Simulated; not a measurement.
## SrSi: do energies and stresses tell the same story?

The calculation used an electronic-structure code, DFT PBE, scalar-relativistic, plane waves, PAW.

Cutoff 420 eV; k points 10×10×10 on the computed 4-atom cell (Γ-centred); Gaussian smearing, width 0.10 eV; no spin polarisation.

Relaxed cell: Cmcm, a = 4.816 Å, b = 11.381 Å, c = 4.048 Å, α = 90.00°, β = 90.00°, γ = 90.00°, 4 atoms in the primitive cell. Whether it is the stable form of this composition wasn't checked.

Energies at zero smearing and pressures from the stress tensor, at volumes with shape and atoms relaxed:
| V (Å³/atom) | E − E(first) (meV/atom) | P (GPa) |
| --- | --- | --- |
| 24.402 | 0.00 | 7.35 |
| 25.234 | -32.04 | 5.06 |
| 26.066 | -53.06 | 3.10 |
| 26.898 | -64.67 | 1.43 |
| 27.730 | -68.30 | 0.01 |
| 28.562 | -65.15 | -1.18 |
| 29.394 | -56.33 | -2.18 |
| 30.503 | -37.41 | -3.24 |

Task: Check P = −dE/dV between neighbouring volumes, and get the bulk modulus from the pressures alone.

Result: With 1 eV/Å³ = 160.2 GPa:
```csv
middle V (Å³/atom),−ΔE/ΔV (GPa),mean P (GPa)
24.818,6.170,6.202
25.650,4.048,4.077
26.482,2.237,2.264
27.314,0.698,0.719
28.146,-0.607,-0.588
28.978,-1.698,-1.683
29.948,-2.733,-2.710
```

The two differ by 0.03 GPa at most. The mean of two end pressures misses the average over a step by about ΔV² P″/12, up to 0.03 GPa here; with that taken off 0.00 GPa remains. Around V = 27.730 Å³/atom, the two neighbours give B = −V ΔP/ΔV = 27.730 × 2.61 / 1.664 = 43.6 GPa, against B0 = 42.9 GPa from the Birch–Murnaghan fit of the energies.

Wall-clock times with 4 atoms in the input, where recorded: PBE fixed-volume relaxation (7 runs), 84 s to 1.7 min each; PBE single point, 1.7 min; PBE cell relaxation, 1.9 min. They ran on one thread (processor not recorded). This isn't a like-for-like benchmark. The program was a development build.
